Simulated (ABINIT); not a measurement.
Here is an ABINIT 10.8.3 (patched build) calculation.

run.abi

```
# Pseudopotentials
pp_dirpath "./"
pseudos "Se.upf, Ti.upf"

# Structure
acell 3*1.0 Angstrom
rprim
     3.5590000000     0.0000000000     0.0000000000
    -1.7795000000     3.0821844121     0.0000000000
     0.0000000000     0.0000000000     6.2200000000
ntypat 2
znucl 34 22
natom 4
typat 1 1 2 2
xred
     0.6666666667     0.3333333333     0.7500000000
     0.3333333333     0.6666666667     0.2500000000
     0.0000000000     0.0000000000     0.5000000000
     0.0000000000     0.0000000000     0.0000000000

# Plane-wave basis
ecut 43.0

# k points
kptopt 1
ngkpt 9 9 5
nshiftk 1
shiftk 0.0 0.0 0.0

# Exchange and correlation
ixc 11

# Bands and occupations
nband 34
occopt 3
tsmear 0.05 eV

# SCF cycle
nstep 100
tolvrs 1.0e-10

# Output
iomode 3
prtwf 0
prtden 0
prteig 0
prtebands 0
enunit 2
```

Potentials or basis: unnamed-code NC PBE.

Launch:

```sh
$ abinit run.abi > log 2>&1
```

Problem. Predict the pressure.

Solution. 4.5 GPa.

Problem. Estimate the band gap on the k mesh.

Solution. None (metal or under the smearing width).

Stress tensor (GPa, compression positive):
```
 1.17  0.00  0.00
 0.00  1.17  0.00
 0.00  0.00 11.21
```

Timing: the PBE single point behind this (4 atoms in its input) took 12 min (wall time) on one thread of Arm Neoverse V1. The host was shared with other jobs, which can slow a run.
